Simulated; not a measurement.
In2Te3 under changes of volume

One of the cells (38.702 Å³/atom); the others are scaled copies at fixed shape and fractional positions:

```
Te In
1.0
    -2.23709    6.70678    3.22436
     2.23709   -6.70678    3.22436
     2.23709    6.70678   -3.22436
Te In
3 2
Direct
  0.37098 0.02343 0.34755
  0.97318 0.97318 0.00000
  0.67588 0.02343 0.65245
  0.07875 0.24005 0.83869
  0.40136 0.24005 0.16131
```

The cell is a database's computed one.

```yaml
Program: an electronic-structure code
Functional: PBEsol
Potentials_or_basis: all-electron LAPW, scalar-relativistic
Cutoff: 262 eV (chosen from the basis error)
Basis_error_allowed: 0.001 eV/atom
k_mesh: 7 × 7 × 7
Occupations: fermi-dirac, width 0.05 eV
Spin: no spin polarisation
```

| volume (Å³/atom) | energy over the lowest point (meV/atom) | pressure (GPa) | largest force (eV/Å) |
| --- | --- | --- | --- |
| 36.380 | 0.00 | 0.4 | 0.355 |
| 37.154 | 0.33 | -0.5 | 0.190 |
| 37.928 | 4.39 | -1.2 | 0.038 |
| 38.702 | 11.75 | -1.8 | 0.102 |
| 39.476 | 22.03 | -2.4 | 0.230 |
| 40.250 | ? | ? | ? |
| 41.024 | 50.02 | -3.3 | 0.457 |

**Question.** What does the run at 40.250 Å³/atom give?

**Answer.** Energy over the lowest point 34.88 meV/atom; pressure -2.9 GPa; largest force 0.348 eV/Å.

Worked out: A Birch-Murnaghan fit of order 3 (a polynomial in V^(-2/3)) to the other rows has its minimum at 36.70 Å³/atom with B0 = V·E''(V) = 39 GPa and B' = 4.8 at fixed shape and positions, which overstates the stiffness. It gives 34.89 meV/atom at 40.250 Å³/atom, against the run's 34.88, and -dE/dV = -2.9 GPa, against -2.9.

Energies are extrapolated to zero smearing.

Timing: 7 timed runs behind this (PBEsol single point; inputs of 5 atoms) needed 2 to 2.5 min of wall time each (median 2.2 min), on 4 threads of AMD EPYC 7R43 (Zen 3). Launch command: `dft run input.yaml --threads 4 --pin off --max-ram 12288MiB --backend cpu --events-out ev --progress --plain --runs-dir out`. The hosts were shared, so the times are rough. The program was a development build.
